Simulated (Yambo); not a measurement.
A run of Yambo 5.3.0:

bse4.in

```
optics
bse
bss
rim_cut
RandQpts= 1000000
RandGvec= 50 RL
BSKmod= "HARTREE"
BSEmod= "retarded"
BSSmod= "h"
% BSEQptR
 1 | 1 |
%
% BSEBands
 2 | 7 |
%
BSENGexx= 20 Ry
% BEnRange
 0 | 20 | eV
%
% BDmRange
 0.1 | 0.1 | eV
%
BEnSteps= 200
% BLongDir
 1 | 0 | 0 |
%
BSEprop= "abs"
BSHayTrs= -0.02
```

File scf.in:

```
&CONTROL
  calculation = 'scf'
  prefix = 'pwscf'
  outdir = './tmp'
  pseudo_dir = './pseudo'
/
&SYSTEM
  ibrav = 0
  nat = 2
  ntyp = 2
  ecutwfc = 44
  nbnd = 9
  occupations = 'smearing'
  smearing = 'fd'
  degauss = 0.00367493
  force_symmorphic = .true.
/
&ELECTRONS
  conv_thr = 4d-10
  electron_maxstep = 120
  mixing_beta = 0.5
/
ATOMIC_SPECIES
P     30.9738 P.upf
Al    26.9815 Al.upf
CELL_PARAMETERS angstrom
   0.0000000000    2.7255000000    2.7255000000
   2.7255000000    0.0000000000    2.7255000000
   2.7255000000    2.7255000000    0.0000000000
ATOMIC_POSITIONS crystal
P      0.7500000000    0.7500000000    0.7500000000
Al     0.0000000000    0.0000000000    0.0000000000
K_POINTS automatic
12 12 12 0 0 0
```

File nscf.in:

```
&CONTROL
  calculation = 'nscf'
  prefix = 'pwscf'
  outdir = './tmp'
  pseudo_dir = './pseudo'
/
&SYSTEM
  ibrav = 0
  nat = 2
  ntyp = 2
  ecutwfc = 44
  nbnd = 34
  occupations = 'fixed'
  force_symmorphic = .true.
/
&ELECTRONS
  conv_thr = 1d-08
  diago_full_acc = .true.
  diago_thr_init = 1d-06
/
ATOMIC_SPECIES
P     30.9738 P.upf
Al    26.9815 Al.upf
CELL_PARAMETERS angstrom
   0.0000000000    2.7255000000    2.7255000000
   2.7255000000    0.0000000000    2.7255000000
   2.7255000000    2.7255000000    0.0000000000
ATOMIC_POSITIONS crystal
P      0.7500000000    0.7500000000    0.7500000000
Al     0.0000000000    0.0000000000    0.0000000000
K_POINTS automatic
12 12 12 0 0 0
```

Potentials or basis: PseudoDojo 0.4.1 SR PBE standard.

Run with:

```bash
$ OMP_NUM_THREADS=1 pw.x -in scf.in > scf.out
$ OMP_NUM_THREADS=1 pw.x -in nscf.in > nscf.out
$ cd tmp/pwscf.save; p2y; mv SAVE ../..; cd ../..
$ OMP_NUM_THREADS=1 yambo
$ OMP_NUM_THREADS=1 yambo -F bse4.in -J bse4 -C bse4_out
```

Hardware: 1 thread of Arm Neoverse V2, on a shared host.

Task: Estimate the wall time of this run.

Result: Wall time 6 min on 1 thread of Arm Neoverse V2 (shared host).
